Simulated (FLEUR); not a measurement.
ZrS in FLEUR: convergence with Kmax

ZrS:

```
CELL_PARAMETERS angstrom
0.00000 2.62500 2.62500
2.62500 0.00000 2.62500
2.62500 2.62500 0.00000
ATOMIC_POSITIONS crystal
Zr 0.00583 0.01484 0.98519
S 0.50220 0.49260 0.49429
```

The cell isn't the ideal one: atoms moved at random.

```yaml
Program: FLEUR MaX-R8.1 (later development tree)
Task: convergence study
Functional: PBE
Potentials_or_basis: all-electron
Basis: FLAPW
Kmax: 2.6 1/bohr
k_mesh: 4 × 4 × 4
Occupations: fermi-dirac, width 0.05 eV
Spin: no spin polarisation
```

These are the settings of the first run; the series varies Kmax, with any setting tied to it.

Hardware: 1 thread of Intel(R) Xeon(R) Platinum 8375C CPU @ 2.90GHz (Ice Lake) (shared host).

Q: The values tried are 2.6, 3, 3.4, 3.8, 4.2, 4.6, 5, 5.5, loosest first. From which on does the energy stay within 1 meV/atom of the tightest run that finished?

A: From 4.2 on.

| Kmax | energy less the tightest run, at zero smearing (meV/atom) | largest force (eV/Å) | SCF cycles | CPU time (s) | peak memory (GiB) |
| --- | --- | --- | --- | --- | --- |
| 2.6 | 558.88 | 0.505 | 16 | 140 | 0.2 |
| 3 | 109.57 | 0.543 | 16 | 150 | 0.2 |
| 3.4 | 22.19 | 0.536 | 16 | 140 | 0.2 |
| 3.8 | 4.75 | 0.535 | 16 | 140 | 0.2 |
| 4.2 | 0.77 | 0.535 | 16 | 160 | 0.2 |
| 4.6 | 0.19 | 0.535 | 16 | 180 | 0.2 |
| 5 | 0.05 | 0.535 | 16 | 240 | 0.2 |
| 5.5 | 0.00 | 0.535 | 16 | 420 | 0.2 |

Against the tightest run, the largest force stays within 0.005 eV/Å from 3.4 on. The tightest run that finished is the yardstick and may itself not be fully converged.

Caveat, for the tightest run too: the k mesh is coarse (spacing up to 0.52 Å⁻¹), so the values aren't converged.
